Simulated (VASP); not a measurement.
Write the native input for VASP 6.6.1 that does the following.

```
Task                   : relaxation of cell and atoms
Functional             : PBE
Potentials or basis    : VASP PAW PBE potentials, release 64 (Al, O)
Cutoff                 : 600 eV
k mesh                 : 7 × 7 × 7
Occupations            : fermi-dirac, width 0.05 eV
Spin                   : no spin polarisation
Target pressure        : 30 GPa
Further INCAR settings : ALGO = Fast; EDIFF = 1e-06; IBRION = 2; EDIFFG = -0.005; NSW = 60; ISIF = 3
Target pressure        : 30 GPa
```

The structure of Al2O3 lies in POSCAR:

```
Al2O3
1.0
    1.5008432480      0.8665122532      5.7667137800
   -1.5008432480      0.8665122532      5.7667137800
    0.0000000000     -1.7330245065      5.7667137800
Al O
2 3
Direct
    0.3067396100      0.3067396100      0.3067396100
    0.8070612800      0.8070612800      0.8070612800
    0.1934948100      0.1934948100      0.1934948100
    0.4178758700      0.4178758700      0.4178758700
    0.9718274100      0.9718274100      0.9718274100
```

Measurements of this composition are mostly on another form, of space group No. 167.

These files were run (other wordings do the same):

INCAR

```
SYSTEM = Al2O3
PREC = Accurate
ENCUT = 600
EDIFF = 1E-6
ISMEAR = -1
SIGMA = 0.05
LREAL = .FALSE.
LASPH = .TRUE.
NELM = 60
ALGO = Fast
ISIF = 3
LWAVE = .FALSE.
LCHARG = .FALSE.
GGA = PE
IBRION = 2
NSW = 60
EDIFFG = -0.005
PSTRESS = 300
```

KPOINTS

```
Automatic mesh
0
G
  7 7 7
  0 0 0
```

Potentials or basis: VASP PAW PBE potentials, release 64 (Al, O).

Command:

```bash
$ cat potpaw_PBE.64/Al/POTCAR potpaw_PBE.64/O/POTCAR > POTCAR
$ mpirun -np 1 vasp_std > vasp.out
```

It gave:

| Quantity | Value |
| --- | --- |
| Relaxed volume | 8.30 Å³/atom |
| Relaxed cell | a = 5.823 Å, b = 5.823 Å, c = 5.823 Å, α = 29.17°, β = 29.17°, γ = 29.17° |
| Space group after relaxing (to 0.05 Å) | R3m (No. 160) |
| Energy change on relaxing (the enthalpy is what falls) | +78.0 meV/atom |
| Ionic steps | 13 |
| Pressure after relaxing | 30.0 GPa |
| Largest force after relaxing | 0.005 eV/Å |
| Band gap on the k mesh | 5.00 eV, direct |

Caveat: the cell is relaxed towards a set pressure, so the enthalpy falls and the energy may rise; an odd mesh through Γ misses points on the zone boundary, where band edges often lie.

Wall time 5 min on 1 thread of Intel(R) Xeon(R) 6975P-C (Granite Rapids), on a shared host, peak memory 0.35 GiB.
